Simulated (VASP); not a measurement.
# ZnCdS2 in VASP: how settings move the PBE single point

Aim: see what changed inputs do to the PBE single point of ZnCdS2 in the database structure, under -5.4 % equal strain in all directions.

The runs shown are made with VASP 6.6.1. PAW datasets, plane waves. Calculated at 0 K for a non-magnetic cell.

### 1 The system as given

The cell comes from an earlier relaxation with r2SCAN in another program, then strained, with the atoms relaxed again.

The symmetry is P-4m2 (No. 115, tetragonal); conventional cell a = 3.745 Å, c = 5.395 Å, 18.92 Å³ an atom. Zn has 4 S at 2.22 Å; Cd has 4 S at 2.40 Å; S has 2 Zn at 2.22 Å and 2 Cd at 2.40 Å.

Structure file:

```xyz
4
Lattice="3.7450 0.0000 0.0000 0.0000 3.7450 0.0000 0.0000 0.0000 5.3953" Properties=species:S:1:pos:R:3 pbc="T T T"
Zn    0.0000    0.0000    2.6977
Cd    1.8725    1.8725    0.0000
S     1.8725    0.0000    1.4981
S     0.0000    1.8725    3.8973
```

### 2 Reference

INCAR reads:

```
ENCUT = 520.000000
SIGMA = 0.020000
EDIFF = 1.00e-07
GGA = PE
PREC = Accurate
IBRION = -1
ISIF = 2
ISMEAR = -1
NBANDS = 26
NELM = 120
NSW = 0
LASPH = .TRUE.
LCHARG = .TRUE.
LELF = .TRUE.
LWAVE = .FALSE.
LREAL = .FALSE.
```

KPOINTS reads:

```
KPOINTS created by Atomic Simulation Environment
0
Gamma
6 6 4
0 0 0
```

POSCAR reads:

```
Zn Cd S
 1.0000000000000000
     3.7449879626000002    0.0000000000000000    0.0000000000000000
     0.0000000000000000    3.7449879626000002    0.0000000000000000
     0.0000000000000000    0.0000000000000000    5.3953183658999997
 Zn  Cd  S
   1   1   2
Cartesian
  0.0000000000000000  0.0000000000000000  2.6976591829500003
  1.8724939813000001  1.8724939813000001  0.0000000000000000
  1.8724939813000001  0.0000000000000000  1.4980557051954326
  0.0000000000000000  1.8724939813000001  3.8972626607045688
```

A file KPOINTS_OPT adds named points for the levels; it doesn't enter the self-consistent loop.

Potentials: the recommended PBE PAW datasets, 36 valence electrons.

Launch:

```
mpirun -np 1 vasp_std
```

### 3 Try 1

INCAR reads:

```
ENCUT = 520.000000
SIGMA = 0.020000
EDIFF = 1.00e-07
PREC = Accurate
IBRION = -1
ISIF = 2
ISMEAR = -1
NBANDS = 26
NELM = 120
NSW = 0
LASPH = .TRUE.
LCHARG = .FALSE.
LWAVE = .FALSE.
LREAL = .FALSE.
GGA = PS
```

KPOINTS is that of step 2.

POSCAR is that of step 2.

### 4 Try 2

INCAR reads:

```
ENCUT = 520.000000
EDIFF = 1.00e-07
GGA = PE
PREC = Accurate
IBRION = -1
ISIF = 2
NBANDS = 26
NSW = 0
LASPH = .TRUE.
LCHARG = .FALSE.
LWAVE = .FALSE.
LREAL = .FALSE.
ISMEAR = -5
SIGMA = 0.005
NELM = 97
```

KPOINTS is that of step 2.

POSCAR is that of step 2.

### 5 Try 3

INCAR reads:

```
ENCUT = 520.000000
SIGMA = 0.020000
EDIFF = 1.00e-07
GGA = PE
PREC = Accurate
IBRION = -1
ISIF = 2
ISMEAR = -1
NSW = 0
LASPH = .TRUE.
LCHARG = .FALSE.
LWAVE = .FALSE.
LREAL = .FALSE.
NBANDS = 58
NELM = 61
```

KPOINTS is that of step 2.

POSCAR is that of step 2.

**Question.** What will these runs give? Wanted: for each run, changed; ending; energy change; pressure; electronic steps; usable.

As calculated:

| run | changed | ending | energy change (meV/atom) | pressure (GPa) | gap on the mesh (eV; negative: overlap) | electronic steps | time | usable |
| --- | --- | --- | --- | --- | --- | --- | --- | --- |
| ref. | – | converged | 0 | 18.5 | 1.95 | 15 | 41 s | yes |
| 1 | GGA = PS | converged | – | 14.1 | 1.80 | 15 | 42 s | yes |
| 2 | ISMEAR = -5, SIGMA = 0.005, NELM = 97 | converged | 0.0 | 18.5 | 1.95 | 15 | 39 s | yes |
| 3 | NBANDS = 58, NELM = 61 | converged | 0.0 | 18.5 | 1.95 | 15 | 83 s | yes |

Of 3 altered inputs, 3 gave usable results.

Run times: 4 timed runs behind this (inputs of 4 atoms) took 39 to 83 s of wall time each, on one MPI rank of Intel Xeon Platinum 8488C. For example: PBE single point, 41 s. The hosts were shared, so the times are rough.
